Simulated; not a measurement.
CaHBr:

```
CELL_PARAMETERS angstrom
3.85800 0.00000 0.00000
0.00000 3.85800 0.00000
0.00000 0.00000 7.91100
ATOMIC_POSITIONS crystal
Br 0.50000 0.00000 0.33000
Br 0.00000 0.50000 0.67000
Ca 0.50000 0.00000 0.86000
Ca 0.00000 0.50000 0.14000
H 0.50000 0.50000 0.00000
H 0.00000 0.00000 0.00000
```

- Program: an electronic-structure code
- Task: single point
- Functional: PBE
- Potentials or basis: built-in PAW
- Cutoff: 420 eV (not typed: the program's choice for these potentials)
- k mesh: 7 × 7 × 4
- Occupations: fermi-dirac, width 0.05 eV
- Spin: no spin polarisation

On this cell: pressure 1.4 GPa; largest force 1.141 eV/Å; band gap on the k mesh 3.80 eV, indirect (least direct gap 4.08 eV).

The same run follows on a disturbed copy (atoms moved at random, drawn with an rms of 0.05 Å):

```
Br Ca H
1.0
     3.85800    0.00000    0.00000
     0.00000    3.85800    0.00000
     0.00000    0.00000    7.91100
Br Ca H
2 2 2
Direct
  0.49483 0.00011 0.33509
  0.00419 0.50456 0.66791
  0.49510 0.00638 0.86475
  0.99541 0.50970 0.14130
  0.50189 0.49865 0.00439
  0.98514 0.99797 0.99748
```

Problem. What changes?

Solution. The energy moves by +13.7 meV/atom; pressure 1.4 GPa; largest force 1.376 eV/Å; band gap on the k mesh 3.72 eV, indirect (least direct gap 4.00 eV).

Forces in eV/Å, atoms in the order of the input:
```
Br   0.003  0.028 -0.689
Br  -0.038 -0.009  0.699
Ca  -0.078 -0.084 -1.371
Ca   0.043 -0.164  1.252
H   -0.104  0.100 -0.038
H    0.174  0.129  0.147
```

Stress tensor (GPa, compression positive):
```
 1.57  0.00  0.19
 0.00  1.32 -0.05
 0.19 -0.05  1.16
```

Caveats: odd divisions of the mesh miss points on the zone boundary, where band edges often lie, so the gap on the mesh can be too wide; forces of over 1 eV/Å show positions far from the minimum, so gaps and moduli don't describe the material at rest (some runs).

A k mesh can miss the band edges.

Run times: of two timed runs behind this (PBE single point; inputs of 6 atoms), the shorter needed 2.4 s of wall time and the longer 11 s, on 2 threads of Intel Xeon at 2.7 GHz. Launch command: `dft run input.yaml --threads 2 --pin off --max-ram 5120MiB --backend cpu --events-out ev --progress --plain --runs-dir out`. The hosts were shared, and the program was a development build.
